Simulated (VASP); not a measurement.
**A VASP 6.6.1 single-point calculation on AgBr**

INCAR

```
ENCUT = 520
NBANDS = 16
NELM = 67
LREAL = .FALSE.
LWAVE = .FALSE.
ISMEAR = -1
NSW = 0
NELECT = 17.98
LCHARG = .FALSE.
EDIFF = 1E-7
LASPH = .TRUE.
ISIF = 2
IBRION = -1
GGA = PE
PREC = Accurate
SIGMA = 0.02
```

KPOINTS

```
KPOINTS created by Atomic Simulation Environment
0
Gamma
8 8 8
0 0 0
```

POSCAR

```
Ag Br
 1.0000000000000000
     0.0000000000000000    2.8927623001081866    2.8927623001081866
     2.8927623001081866    0.0000000000000000    2.8927623001081866
     2.8927623001081866    2.8927623001081866   -0.0000000000000000
 Ag  Br
   1   1
Cartesian
 -0.0000000000000000 -0.0000000000000000  0.0000000000000000
  2.8927623001081866  2.8927623001081866  2.8927623001081866
```

The recommended PBE PAW datasets give the neutral cell 18 valence electrons.

Command

```
mpirun -np 1 vasp_std
```

OSZICAR

```
N       E                     dE             d eps       ncg     rms          rms(c)
DAV:   1     0.966752049213E+02    0.96675E+02   -0.76759E+03   936   0.932E+02
DAV:   2    -0.166321851962E+01   -0.98338E+02   -0.90829E+02  1208   0.213E+02
DAV:   3    -0.516399157072E+01   -0.35008E+01   -0.34947E+01  1072   0.417E+01
DAV:   4    -0.518280793725E+01   -0.18816E-01   -0.18815E-01  1192   0.334E+00
DAV:   5    -0.518298603877E+01   -0.17810E-03   -0.17810E-03  1136   0.314E-01    0.560E+00
DAV:   6    -0.506639593052E+01    0.11659E+00   -0.19781E-01  1120   0.623E+00    0.371E+00
DAV:   7    -0.506236434937E+01    0.40316E-02   -0.58522E-02  1000   0.158E+00    0.157E+00
DAV:   8    -0.506239480089E+01   -0.30452E-04   -0.37579E-03  1096   0.597E-01    0.263E-01
DAV:   9    -0.506243053689E+01   -0.35736E-04   -0.44862E-04  1080   0.225E-01    0.359E-02
DAV:  10    -0.506245197478E+01   -0.21438E-04   -0.35971E-05  1168   0.766E-02    0.196E-02
DAV:  11    -0.506245807978E+01   -0.61050E-05   -0.13146E-05  1048   0.289E-02    0.650E-03
DAV:  12    -0.506245782360E+01    0.25618E-06   -0.10291E-06  1112   0.889E-03    0.238E-03
DAV:  13    -0.506245778337E+01    0.40227E-07   -0.18354E-07  1024   0.311E-03
   1 F= -.50624578E+01 E0= -.50619987E+01  d E =-.918081E-03
```

From OUTCAR

```
k-points           NKPTS =     29   k-points in BZ     NKDIM =     29   number of bands    NBANDS=     16

   NELECT =      17.9800    total number of electrons

   dimension x,y,z NGX =    30 NGY =   30 NGZ =   30
   dimension x,y,z NGXF=    60 NGYF=   60 NGZF=   60

  energy-cutoff  :      520.00
  volume of cell :       48.41
      direct lattice vectors                 reciprocal lattice vectors
     0.000000000  2.892762300  2.892762300    -0.172845173  0.172845173  0.172845173
     2.892762300  0.000000000  2.892762300     0.172845173 -0.172845173  0.172845173
     2.892762300  2.892762300  0.000000000     0.172845173  0.172845173 -0.172845173

 k-points in reciprocal lattice and weights: KPOINTS created by Atomic Simulation Env
   0.00000000  0.00000000  0.00000000       0.002
   0.12500000  0.00000000  0.00000000       0.016
   0.25000000  0.00000000  0.00000000       0.016
   0.37500000  0.00000000  0.00000000       0.016
   0.50000000  0.00000000  0.00000000       0.008
   0.12500000  0.12500000  0.00000000       0.012
   0.25000000  0.12500000  0.00000000       0.047
   0.37500000  0.12500000  0.00000000       0.047
   ...

 E-fermi :   3.3270

 k-point     1 :       0.0000    0.0000    0.0000
  band No.  band energies     occupation
      1     -11.6022      2.00000
      2       0.6178      2.00000
      3       0.6178      2.00000
      4       0.6202      2.00000
      5       0.6202      2.00000
      6       0.6202      2.00000
      7       1.4808      2.00000
      8       1.4808      2.00000
      9       1.4808      2.00000
     10       4.0163      0.00000
     11      13.2595      0.00000
     12      13.2595      0.00000
     13      13.2595      0.00000
     14      14.5489      0.00000
     15      15.0297      0.00000
     16      15.0297      0.00000

 k-point     2 :       0.1250    0.0000    0.0000
  band No.  band energies     occupation
      1     -11.5456      2.00000
      2       0.2400      2.00000
      3       0.2400      2.00000
      4       0.2923      2.00000
      5       0.6603      2.00000
      6       0.6603      2.00000
      7       1.1294      2.00000
      8       1.9241      2.00000
      9       1.9241      2.00000
     10       4.8453      0.00000
     11      11.9345      0.00000
     12      12.8795      0.00000
     13      12.8795      0.00000
     14      14.2367      0.00000
     15      14.2367      0.00000
     16      14.6299      0.00000

 k-point     3 :       0.2500    0.0000    0.0000
  band No.  band energies     occupation
      1     -11.4032      2.00000
      2      -0.6682      2.00000
      3      -0.2548      2.00000
      4      -0.2548      2.00000
      5       0.7600      2.00000
      6       0.7600      2.00000
      7       1.0874      2.00000
      8       2.5888      2.00000
      9       2.5888      2.00000
     10       6.1892      0.00000
     11      10.4965      0.00000
     12      11.5767      0.00000
     13      11.5767      0.00000
     14      14.4509      0.00000
     15      14.6830      0.00000
     16      14.6830      0.00000

 ...

  Total        0.1064895      0.1064895      0.1064895      0.0000000      0.0000000     -0.0000000
  in kB        3.5241079      3.5241079      3.5241079      0.0000000      0.0000000     -0.0000000
  external PRESSURE =       3.5241079 kB  Pullay stress =       0.0000000 kB

 POSITION                                       TOTAL-FORCE (eV/Angst)
 -----------------------------------------------------------------------------------
      0.00000      0.00000      0.00000        -0.000000      0.000000     -0.000000
      2.89276      2.89276      2.89276         0.000000     -0.000000      0.000000
 -----------------------------------------------------------------------------------
    total drift:                               -0.000000      0.000000      0.000000

  FREE ENERGIE OF THE ION-ELECTRON SYSTEM (eV)
  ---------------------------------------------------
  free  energy   TOTEN  =        -5.0624577834 eV

  energy  without entropy=       -5.0615397019  energy(sigma->0) =       -5.06199874
```

It converged. Results: pressure 0.4 GPa.

The cell is charged and sits in a uniform background.

On sound settings PBE gives a gap of 0.68 eV on its mesh and a pressure of 1.1 GPa for the intended cell.

The run took about 29 s on one core of a shared host (Intel Xeon Platinum 8488C) and held 0.18 GiB at most.
